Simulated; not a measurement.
Runs of the program on GaSb. Symmetry: F-43m, No. 216, cubic system. Conventional cell: a = 6.118 Å, b = 6.118 Å, c = 6.118 Å, α = 90.00°, β = 90.00°, γ = 90.00°. Around Sb (site symmetry -43m) lie 4 Ga at 2.65 Å. Ga (site symmetry -43m) is surrounded by 4 Sb at 2.65 Å.

| task | level | spin | cell | k mesh | smearing | atoms under strain | q mesh | points for each segment of the path | mesh quality | gap on the mesh (eV) | pressure (GPa) |
| --- | --- | --- | --- | --- | --- | --- | --- | --- | --- | --- | --- |
| elastic constants | PBEsol | off | as given | 6 × 6 × 6 | fermi-dirac 0.05 eV | relaxed | - | - | not flagged | none | -0.1 |
| phonons | PBEsol | off | as given | 6 × 6 × 6 | fermi-dirac 0.05 eV | - | 2 × 2 × 2 | 8 | not flagged | none | - |
| single point | PBEsol | off | as given | 8 × 8 × 8 | gaussian 0.1 eV | - | - | - | not flagged | none | (a) |
| relaxation of the atoms | HSE06+D3(BJ) | SOC, no magnetisation | atoms relaxed from: atoms moved at random, drawn with an rms of 0.05 Å | 4 × 4 × 4 | gaussian 0.05 eV | - | - | - | coarse | 0.64 | -1.8 |

Alike in all rows: potentials or basis built-in PAW; cutoff (eV) 420.

Estimate the missing entries.

(a) -0.2.

Caveats: some runs use coarse meshes; the PAW data sets come from PBE, with cores solved anew for the run's functional, which leaves a small shift of forces and pressure; this crystal is a semiconductor, whose small gap the functional closes, so the metal is an error of the method (some runs); elastic constants of metals need much finer meshes, so these are rough (some runs); the thresholds are loose for stress (some runs).

A k mesh can miss the band edges, and rows without SOC leave out spin-orbit coupling on Ga, Sb.

A gap of «none» marks a metal or a gap under the smearing width.

Runs at the PBE level aren't shown here.

Wall times: PBEsol single point (2 atoms), 1.6 s; PBEsol elastic-constant run (2 atoms), 19 s; PBEsol phonon run, 27 s; HSE06+D3(BJ) relaxation with spin-orbit coupling (2 atoms), 16 min. They ran on 2 threads of Arm Neoverse V1. Launch command: `dft run input.yaml --threads 2 --pin off --max-ram 5632MiB --backend cpu --events-out ev --progress --plain --runs-dir out`. The times give a sense of scale, and aren't a controlled comparison. The hosts were shared, so the times are rough. The program was a development build.
